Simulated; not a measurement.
Here is a calculation.

input.yaml

```yaml
crystal:
  lattice:
    - [1.9341189539, -5.5289978241, 0.0]
    - [1.9341189539, 5.5289978241, 0.0]
    - [0.0, 0.0, 3.86175071]
  atoms:
    - { symbol: Ge, position: [0.13830015, 0.86169985, 0.25] }
    - { symbol: Ge, position: [0.86169985, 0.13830015, 0.75] }
    - { symbol: S, position: [0.35090328, 0.64909672, 0.25] }
    - { symbol: S, position: [0.64909672, 0.35090328, 0.75] }
hamiltonian:
  xc: pbesol
  pseudopotentials: { kind: paw }
kpoints:
  mp_grid: { grid: [7, 7, 7] }
  band_path:
    path:
      - [[0.0, 0.0, 0.0], [0.2805923988, 0.2805923988, 0.0], [0.0, 0.5, 0.0], [0.0, 0.5, 0.5], [0.2805923988, 0.2805923988, 0.5], [0.0, 0.0, 0.5], [0.0, 0.0, 0.0], [-0.5, 0.5, 0.0], [-0.2805923988, 0.7194076012, 0.0], [-0.2805923988, 0.7194076012, 0.5], [-0.5, 0.5, 0.5], [-0.5, 0.5, 0.0]]
      - [[0.0, 0.0, 0.5], [-0.5, 0.5, 0.5]]
    npoints: 14
scf:
  occupations: { method: fermi_dirac, width: 0.05 }
  n_extra_bands: 10
output:
  forces: true
  stress: true
  eigenvalues: true
  fatbands: false
```

Potentials or basis: built-in PAW.

Run with:

```bash
$ dft run input.yaml --threads 2 --pin off --max-ram 5632MiB --backend cpu --events-out ev --progress --plain --runs-dir out
```

Estimate the band gap along the path.

0.43 eV, indirect (least direct gap 0.96 eV).

Predict the largest force.

0.169 eV/Å.

What does it give for the band gap on the k mesh?

0.72 eV, indirect (least direct gap 1.31 eV).

Stress tensor (GPa, compression positive):
```
-2.33  0.00  0.00
 0.00 -0.84  0.00
 0.00  0.00 -2.29
```

Caveat: the k mesh misses the band edges, so the gap on the mesh is wider than the one along the path; the PAW data sets come from PBE, with cores solved anew for the run's functional, which leaves a small shift of forces and pressure.
